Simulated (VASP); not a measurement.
# GaAs: local potentials

GaAs, F-43m (no. 216), 2 atoms in the cell. R2SCAN, local potentials; PAW potentials As, Ga_d (PBE set).

## Input

INCAR.step1:
```
ALGO     = Normal         # electronic algorithm
EDIFF    = 1E-6           # SCF threshold, eV
ENCUT    = 750            # plane-wave cutoff, eV
ISMEAR   = 0              # smearing method
KPAR     = 2            
LASPH    = T              # aspherical terms in the spheres
LCHARG   = F              # write CHGCAR
LMIXTAU  = T            
LREAL    = F              # projectors in reciprocal space
LVHAR    = T            
LWAVE    = T              # write WAVECAR
METAGGA  = R2SCAN         # meta-GGA
NBANDS   = 16             # bands
NELM     = 120            # most SCF steps
PREC     = Accurate       # precision mode
SIGMA    = 0.02           # smearing width, eV
```

INCAR.step2, as INCAR.step1 but for:
```
- LVHAR = T
- LWAVE = T
+ ISTART = 1
+ LVTOT = T
+ LWAVE = F
```

KPOINTS:
```
Automatic mesh
0
Gamma
  12 12 12
  0 0 0
```

POSCAR:
```
GaAs
1.0
    0.0000000000      2.8268500000      2.8268500000
    2.8268500000      0.0000000000      2.8268500000
    2.8268500000      2.8268500000      0.0000000000
As Ga
1 1
Direct
    0.7500000000      0.7500000000      0.7500000000
    0.0000000000      0.0000000000      0.0000000000
```

Commands (each step's output is kept before the next begins):
```
cat potpaw_PBE.64/As/POTCAR potpaw_PBE.64/Ga_d/POTCAR > POTCAR
cp INCAR.step1 INCAR
mpirun -np 2 vasp_std > vasp.out
mv LOCPOT LOCPOT.hartree
cp INCAR.step2 INCAR
mpirun -np 2 vasp_std > vasp.out
mv LOCPOT LOCPOT.total
```

## Result

- Top filled level over the potential at the emptiest point (eV): -3.78
- Mean exchange-correlation potential (eV): -10.26
- Exchange-correlation potential at the emptiest point (eV): -7.20

Limits: the top filled level is the valence top on the mesh where the run has a gap and the Fermi level where it has none, and both move with the k mesh; with a meta-GGA the file holds only the multiplicative part of the exchange-correlation potential.

VASP 6.6.1 took 184 s on 2 cores (Intel Xeon Platinum 8488C (Sapphire Rapids)), a shared host.
